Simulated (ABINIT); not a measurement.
Crystal: Mg3Sb2.

```
CELL_PARAMETERS angstrom
4.58200 0.00000 0.00000
-2.29100 3.96813 0.00000
0.00000 0.00000 7.24400
ATOMIC_POSITIONS crystal
Sb 0.66667 0.33333 0.76500
Sb 0.33333 0.66667 0.23500
Mg 0.00000 0.00000 0.00000
Mg 0.66667 0.33333 0.37000
Mg 0.33333 0.66667 0.63000
```

* Program: ABINIT 10.8.3 (patched build)
* Task: relaxation of cell and atoms
* Functional: PBEsol
* Potentials or basis: PseudoDojo NC SR PBEsol v0.4.1 standard
* Cutoff: 1143 eV
* k mesh: 4 × 4 × 2
* Occupations: fermi-dirac, width 0.05 eV
* Spin: no spin polarisation

At the start: pressure -0.4 GPa; volume 26.34 Å³/atom.

Where does the relaxation end?

Over 13 steps the energy falls by 8.6 meV/atom and the volume is 25.78 Å³/atom (-2.1 %); space group P-3m1 (No. 164, to 0.05 Å).

The path:
```csv
step,energy change (eV),largest force (eV/Å),pressure (GPa),volume (Å³)
1,0.0000,0.4307,-0.39,131.71
2,-0.0047,0.4037,-0.37,131.55
3,-0.0389,0.0418,0.02,129.28
4,-0.0395,0.0259,0.04,129.15
5,-0.0411,0.0278,0.06,128.92
6,-0.0424,0.0385,0.04,128.88
7,-0.0430,0.0270,-0.01,128.98
8,-0.0431,0.0184,-0.02,129.05
9,-0.0431,0.0193,-0.02,129.06
10,-0.0432,0.0186,-0.02,129.06
11,-0.0432,0.0156,0.00,129.02
12,-0.0432,0.0105,0.03,128.96
13,-0.0432,0.0062,0.04,128.91
```

Final structure:
```cif
data_structure
_symmetry_space_group_name_H-M 'P 1'
_symmetry_Int_Tables_number 1
_cell_length_a 4.5729
_cell_length_b 4.5729
_cell_length_c 7.1179
_cell_angle_alpha 90.000
_cell_angle_beta 90.000
_cell_angle_gamma 120.000
_cell_volume 128.91
loop_
_atom_site_label
_atom_site_type_symbol
_atom_site_fract_x
_atom_site_fract_y
_atom_site_fract_z
_atom_site_occupancy
Sb1 Sb 0.66667 0.33333 0.77634 1
Sb2 Sb 0.33333 0.66667 0.22366 1
Mg1 Mg 0.00000 0.00000 0.00000 1
Mg2 Mg 0.66667 0.33333 0.36531 1
Mg3 Mg 0.33333 0.66667 0.63469 1
```

Caveat: the k mesh is coarse (spacing up to 0.43 Å⁻¹), so the values aren't converged.

Time and hardware: the PBEsol cell relaxation behind this (5 atoms in its input) took 14 min of wall time on 4 MPI ranks of Arm Neoverse N1. The command was `mpirun --bind-to none -np 4 abinit run.abi > log 2>&1`. The host was shared with other jobs.
